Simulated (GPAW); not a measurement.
Runs of GPAW 26.7.0 on GaP. Symmetry: P6_3mc, No. 186, hexagonal system. Conventional cell: a = 3.842 Å, b = 3.842 Å, c = 6.333 Å, α = 90.00°, β = 90.00°, γ = 120.00°. Around Ga (site symmetry 3m) lie 4 P at 2.36 to 2.37 Å. Around P (site symmetry 3m) lie 4 Ga at 2.36 to 2.37 Å. Measurements of this composition are mostly on another form, of space group No. 216.

| task | level | cell | k mesh | cutoff (eV) | smearing | maxiter | optimizer | fmax | max steps | convergence | gap on the mesh (eV) | pressure (GPa) | relaxed volume (Å³/atom) | largest force (eV/Å) |
| --- | --- | --- | --- | --- | --- | --- | --- | --- | --- | --- | --- | --- | --- | --- |
| relaxation of cell and atoms | PBE+D4 | relaxed | 8 × 8 × 4 | 600 | fermi-dirac 0.05 eV | 150 | BFGS | 0.01 eV/Å | 60 | density=1e-05 forces=0.0001 | 1.38 | 0.0 | (a) | - |
| single point | PBE | as given | 8 × 8 × 4 | 600 | gaussian 0.023 eV | 150 | - | - | - | - | 1.41 | 4.5 | - | 0.01 |
| single point | PBE | as given | 8 × 8 × 4 | 600 | gaussian 0.026 eV | 150 | - | - | - | - | 1.41 | 4.5 | - | 0.01 |
| relaxation of cell and atoms | PBE+D3(BJ) | relaxed | 8 × 8 × 4 | 600 | fermi-dirac 0.05 eV | 150 | FIRE | 0.02 eV/Å | 60 | density=1e-05 forces=0.0001 | (b) | -0.1 | 20.67 | 0.01 |
| single point | PBE | as given | 8 × 8 × 4 | 600 | gaussian 0.027 eV | 150 | - | - | - | - | 1.41 | 4.5 | - | 0.01 |
| single point | PBE | as given | 8 × 8 × 4 | 600 | gaussian 0.022 eV | 150 | - | - | - | - | 1.41 | 4.5 | - | 0.01 |
| single point | PBE | as given | 7 × 7 × 4 | 450 | fermi-dirac 0.05 eV | 120 | - | - | - | default | 1.41 | 4.6 | - | 0.01 |
| single point | PBE | as given | 8 × 8 × 4 | 600 | gaussian 0.025 eV | 150 | - | - | - | - | 1.41 | 4.5 | - | 0.01 |
| single point | PBE | as given | 8 × 8 × 4 | 600 | gaussian 0.028 eV | 150 | - | - | - | - | 1.41 | 4.5 | - | 0.01 |
| single point | PBE | as given | 8 × 8 × 4 | 600 | gaussian 0.024 eV | 150 | - | - | - | - | 1.41 | 4.5 | - | 0.01 |

Alike in all rows: potentials or basis GPAW PAW data sets (gpaw-data 1.2.1), pw; no spin polarisation.

Question: Estimate the missing entries.

Answer: (a) 20.52; (b) 1.36.

Caveats: the data sets keep Ga 3d, Li 1s and Be 1s frozen, and some such compounds lay over 1.5 % in volume off other programs; the real-space grid changes only in steps as the cell moves (some runs); the cutoff is short for stress and forces, so pressures can be off by a GPa or more (some runs); an odd mesh through Γ misses points on the zone boundary, where band edges often lie (some runs).

A k mesh can miss the band edges, and the runs leave out spin-orbit coupling on Ga.

Wall-clock times with 4 atoms in the input: PBE single point (8 runs), 9.2 to 25 s each; PBE+D3(BJ) cell relaxation, 2.1 min; PBE+D4 cell relaxation, 2.7 min. They ran on one thread of Arm Neoverse V2 or Intel Xeon at 2.6 GHz (Ice Lake). Each time covers all that its run computed. The hosts were shared with other jobs.
